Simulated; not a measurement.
## HfB (Fm-3m), a vibration from a frozen displacement

Computed with DFT PBE, scalar-relativistic, plane waves, PAW. The runs took a 420 eV cutoff, a Γ-centred 18×18×18 mesh and Gaussian smearing (0.15 eV). Spin–orbit coupling is left out, which matters for the heavy elements here. No spin polarisation. Energies are free energies at this smearing, counted from the undisturbed cell; pressure is positive in compression.

The undisturbed cell (as given, not relaxed at this level; it stands at 29.8 GPa, and it needn't be the usual structure):

```xyz
2
Lattice="0.0000 2.3100 2.3100 2.3100 0.0000 2.3100 2.3100 2.3100 0.0000" Properties=species:S:1:pos:R:3 pbc="T T T"
Hf    2.3100    2.3100    2.3100
B     0.0000    0.0000    0.0000
```

Every B atom is moved by x along the Cartesian unit vector (0.577, 0.577, 0.577); the cell and all other atoms stay fixed. The cell's volume is 24.65 Å³; the moved atoms weigh 10.810 u together and the others 178.490 u. Some rows repeat others by symmetry and weren't run.

```
  x (Å)  ΔE (meV/cell) total force on the moved atoms along the move (eV/Å) pressure (GPa)
-0.3000         521.96                                                3.5024         36.0576
-0.2625         398.67                                                3.0714         34.6182
-0.2250         291.78                                                2.6261         33.3576
-0.1875         201.83                                                2.1718         32.2757
-0.1500         128.81                                                1.7244         31.3853
-0.1125          72.35                                                1.2880         30.6946
-0.0750          32.14                                                0.8572         30.2013
-0.0375           8.04                                                0.4285         29.9034
 0.0000           0.00                                                0.0000         29.8035
 0.0375           8.04                                               -0.4285         29.9034
 0.0750          32.14                                               -0.8572         30.2013
 0.1125          72.35                                               -1.2880         30.6946
 0.1500         128.81                                               -1.7244         31.3853
 0.1875         201.83                                               -2.1718         32.2757
 0.2250         291.78                                               -2.6261         33.3576
 0.2625         398.67                                               -3.0714         34.6182
 0.3000         521.96                                               -3.5024         36.0576
```

Problem. What frequency belongs to this motion?

Solution. The force constant is k = −dF/dx = 11.427 eV/Å², from the parabola through x = -0.0375, 0 and 0.0375. In every cell the moved atoms swing against the rest, so the mass is μ = m₁m₂/(m₁ + m₂) = 10.193 u, and ν̃ = 521.5 cm⁻¹ × √(|k|/μ) = 552 cm⁻¹, at this cell's pressure of 29.8 GPa. To first order in x, and within 1 %, the force on every atom lies along the move and, within each of the two groups, in proportion to the atom's mass, so this is itself a mode at the zone centre of this cell.

Problem. How far does the harmonic law reach?

Solution. At x = -0.300 Å, kx²/2 = 514.21 meV against the computed 521.96 meV (+1.5 %): the well is still close to harmonic there.

Problem. The pressure changes with x². What does that say about the frequency under compression?

Solution. With E = k(V)x²/2, k ∝ V^(−2γ) and x scaling with the cell as V^(1/3), P − P0 = −∂E/∂V = (2γ − 2/3) ΔE/V. At x = 0.0750 Å, V(P − P0) = 24.65 × 0.39782 / 160.2 eV = 61.21 meV and ΔE = 32.14 meV, so γ = 1/3 + V(P − P0)/(2ΔE) = 1.29. This is the Grüneisen parameter of the motion under uniform scaling of the cell: shrinking the cell evenly by 1 % in volume raises the frequency by about 1.29 %.

In a metal these slopes depend on the k mesh and the smearing.

Cost: 9 of the runs behind this (PBE single point; inputs of 2 atoms) took 5.1 to 43 s of wall time each (median 27 s), on one thread of Arm Neoverse V2. Launch command: `dft run input.yaml --threads 1 --pin off --max-ram 2560MiB --backend cpu --events-out ev --progress --plain --runs-dir out`. The hosts were shared, and the program was a development build.
